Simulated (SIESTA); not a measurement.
HfSeS in SIESTA: convergence with basis size

Input of the first run (basis size SZ); the others differ in this setting and in those tied to it:

Contents of HfSeS.fdf:

```
SystemName                      HfSeS
SystemLabel                     HfSeS
NumberOfSpecies                 3
NumberOfAtoms                   3
%block ChemicalSpeciesLabel
  1  72 Hf
  2  34 Se
  3  16 S
%endblock ChemicalSpeciesLabel

LatticeConstant                 1.0 Ang
%block LatticeVectors
     3.7020407655     0.0000000000     0.0000000000
    -1.8510203828     3.2060613488     0.0000000000
     0.0000000000     0.0000000000     6.2831612907
%endblock LatticeVectors
AtomicCoordinatesFormat         Fractional
%block AtomicCoordinatesAndAtomicSpecies
     0.0005600000     0.0006900000     0.9848550000  1  Hf
     0.3401290000     0.6778200000     0.2472550000  2  Se
     0.6858010000     0.3484250000     0.7613690000  3  S
%endblock AtomicCoordinatesAndAtomicSpecies

%block kgrid.MonkhorstPack
    6   0   0  0.0
    0   6   0  0.0
    0   0   4  0.0
%endblock kgrid.MonkhorstPack
XC.Functional                   GGA
XC.Authors                      RPBE
PAO.BasisSize                   SZ
PAO.EnergyShift                 0.002 Ry
Mesh.Cutoff                     800 Ry
OccupationFunction              FD
ElectronicTemperature           0.05 eV
MaxSCFIterations                120
SCF.MustConverge                false
SCF.Mixer.Method                Pulay
SCF.Mixer.Weight                0.25
SCF.Mixer.History               8
SCF.DM.Tolerance                5.0e-05
SCF.H.Tolerance                 1.0e-03 eV
WriteForces                     true
Charge.Mulliken                 end
```

Potentials or basis: PseudoDojo 0.4 standard (PBE files), SZ (energy shift 0.002 Ry).

Launch:

```console
$ siesta HfSeS.fdf > HfSeS.out 2>&1
```

The cell isn't the ideal one: atoms moved at random, drawn with an rms of 0.05 Å.

The cell comes from a database or a generator and needn't be the stable form of this composition.

Hardware: 1 thread of Arm Neoverse V2, with other jobs on the host.

Task: The values tried are SZ, SZP, DZ, DZP, DZDP, TZP, TZDP, TZTP, loosest first. From which on does the pressure stay within 0.1 GPa of the tightest run that finished?

Result: From TZP on.

```tsv
basis size	energy less the tightest run, at zero smearing (meV/atom)	pressure (GPa)	largest force (eV/Å)	gap on the mesh (eV)	SCF cycles	CPU time (s)	peak memory (GiB)
SZ	923.32	3.75	0.262	0.552	11	21	0.29
SZP	241.98	3.16	0.378	0.559	11	48	0.38
DZ	488.84	2.51	0.353	0.632	10	28	0.32
DZP	120.29	3.05	0.276	0.588	11	61	0.42
DZDP	47.42	3.11	0.252	0.653	12	97	0.48
TZP	66.85	2.85	0.221	0.609	12	92	0.48
TZDP	11.99	2.98	0.231	0.654	12	130	0.54
TZTP	0.00	2.95	0.237	0.668	12	190	0.62
```

Not settled before the last step: the energy (to 1 meV/atom), the largest force (to 0.005 eV/Å), the gap on the mesh (to 0.01 eV). The tightest run that finished is the yardstick and may itself not be fully converged.

Caveat, for the tightest run too: semicore shells carry a single zeta, which can move pressures by several GPa and volumes by a few percent; the potentials were made for another functional, which shifts forces and pressure; spin-orbit coupling is left out, which moves the levels of the heavy elements; the basis of atomic orbitals isn't converged, which shifts pressures, moduli and gaps.
